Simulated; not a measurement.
The system is BiSe.

```
CELL_PARAMETERS angstrom
0.00000 2.99500 2.99500
2.99500 0.00000 2.99500
2.99500 2.99500 0.00000
ATOMIC_POSITIONS crystal
Bi 0.00000 0.00000 0.00000
Se 0.50000 0.50000 0.50000
```

Measurements of this composition are mostly on another form, of space group No. 164.

```yaml
Program: an electronic-structure code
Task: relaxation of cell and atoms
Functional: exchange-only PBE
Potentials_or_basis: built-in PAW
Cutoff: "420 eV (not typed: the program's choice for these potentials)"
k_mesh: 8 × 8 × 8
Occupations: gaussian, width 0.1 eV
Spin: spin-orbit coupling, no magnetisation
```

At the start: volume 26.87 Å³/atom.

**Question.** How do energy, volume and symmetry change on relaxing?

**Answer.** It ends after 8 steps and the volume is 36.74 Å³/atom (+36.8 %); space group Fm-3m (No. 225, to 0.05 Å).

Step by step:
| step | energy change (eV) | largest force (eV/Å) | volume (Å³) |
| --- | --- | --- | --- |
| 1 | 0.0000 | 0.0000 | 53.73 |
| 2 | -0.6098 | 0.0000 | 61.98 |
| 3 | -0.7915 | 0.0000 | 68.69 |
| 4 | -0.8172 | 0.0000 | 72.08 |
| 5 | -0.8183 | 0.0000 | 73.03 |
| 6 | -0.8253 | 0.0000 | 73.03 |
| 7 | -0.8255 | 0.0000 | 73.49 |
| 8 | -0.8256 | 0.0000 | 73.49 |

Final structure:
```yaml
crystal:
  lattice:
    - [0.00000, 3.32448, 3.32448]
    - [3.32448, 0.00000, 3.32448]
    - [3.32448, 3.32448, 0.00000]
  atoms:
    - { symbol: Bi, position: [0.00000, 0.00000, 0.00000] }
    - { symbol: Se, position: [0.50000, 0.50000, 0.50000] }
```

Caveat: the volume moved by over 15 %; the plane-wave basis is chosen anew once the cell has moved, so the energies of steps on either side of that aren't comparable; the volume moved by +37 % from the deposited cell, more than functionals usually miss; the PAW data sets come from PBE, with cores solved anew for the run's functional, which leaves a small shift of forces and pressure.

Cost: the run behind this (2 atoms in its input) took 91 s on one thread of Arm Neoverse V1, with a peak memory of 0.56 GiB. Launch command: `dft run input.yaml --threads 1 --pin off --max-ram 2560MiB --backend cpu --events-out ev --progress --plain --runs-dir out`. The host was shared, and the program was a development build.
